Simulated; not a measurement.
How ScAl2 stores the work of compression

Method: DFT PBE, scalar-relativistic, plane waves, PAW. (420 eV cutoff, 8×8×8 k-mesh, Gaussian smearing of 0.10 eV, no spin polarisation)

The relaxed crystal:

```yaml
crystal:
  lattice:
    - [0.00000, 3.79330, 3.79330]
    - [3.79330, 0.00000, 3.79330]
    - [3.79330, 3.79330, 0.00000]
  atoms:
    - { symbol: Sc, position: [0.50000, 0.50000, 0.50000] }
    - { symbol: Sc, position: [0.75000, 0.75000, 0.75000] }
    - { symbol: Al, position: [0.12500, 0.12500, 0.12500] }
    - { symbol: Al, position: [0.62500, 0.12500, 0.12500] }
    - { symbol: Al, position: [0.12500, 0.62500, 0.12500] }
    - { symbol: Al, position: [0.12500, 0.12500, 0.62500] }
```

Cell and atoms were relaxed at each target pressure within the start's symmetry (Fd-3m), at zero temperature; other phases can be more stable under pressure. H = E + PV with P the target; E is the free energy at the smearing used, whose derivative the pressure is, per atom and counted from zero pressure. The mesh named is that at zero pressure; some other pressures ran on another.

| P (GPa) | V (Å³/atom) | E − E0 (meV) | H − H0 (meV) |
| --- | --- | --- | --- |
| 0 | 18.194 | 0.0 | 0.0 |
| 1 | 17.984 | 0.7 | 112.9 |
| 4 | 17.437 | 9.3 | 444.6 |
| 12 | 16.305 | 64.5 | 1285.7 |
| 25 | 14.999 | 211.2 | 2551.5 |
| 50 | 13.364 | 583.4 | 4754.0 |
| 90 | 11.767 | 1264.1 | 7874.1 |

Task: Thermodynamics gives dH/dP = V along a relaxed path. Integrate V over P by the trapezoid rule and compare with the computed enthalpies.

Result: With 1 eV/Å³ = 160.22 GPa, each step adds the mean volume times ΔP / 160.22:
| P (GPa) | ∫V dP (meV) | H − H0 (meV) | difference (meV) |
| --- | --- | --- | --- |
| 1 | 112.9 | 112.9 | 0.0 |
| 4 | 444.5 | 444.6 | -0.1 |
| 12 | 1286.9 | 1285.7 | 1.2 |
| 25 | 2556.9 | 2551.5 | 5.4 |
| 50 | 4769.7 | 4754.0 | 15.8 |
| 90 | 7906.9 | 7874.1 | 32.7 |

V(P) curves upward, so the trapezoid rule runs high; integrating a smooth curve through the same points puts that excess at about 31.9 meV at 90 GPa, against the 32.7 meV found.

Task: At 90 GPa, how much of the enthalpy change is stored energy and how much is the PV term?

Result: E rises by 1264 meV/atom and PV is 90 × 11.767 / 160.22 = 6610 meV/atom, so PV makes 84 % of ΔH. So between rival structures at high pressure a small difference in volume can outweigh the difference in energy: 1 % of this volume is worth 66.1 meV/atom at this pressure.

Task: What bulk modulus do the lowest pressures give?

Result: From the pressures that the runs reached, -1.04 GPa (18.417 Å³) and 1.04 GPa (17.984 Å³), B = −ΔP/Δln V = 2.08 / 0.0238 = 88 GPa, a mean over that range.

Timing: 8 of the runs behind this (inputs of 6 atoms) took 3.2 to 21 s of wall time each (median 6.7 s), on one thread of AMD EPYC 9R45 (Zen 5) or Arm Neoverse V1. Of these: PBE cell relaxation, 21 s. Launch command: `dft run input.yaml --threads 1 --pin off --max-ram 2560MiB --backend cpu --events-out ev --progress --plain --runs-dir out`. The hosts were shared with other jobs. The program was a development build.
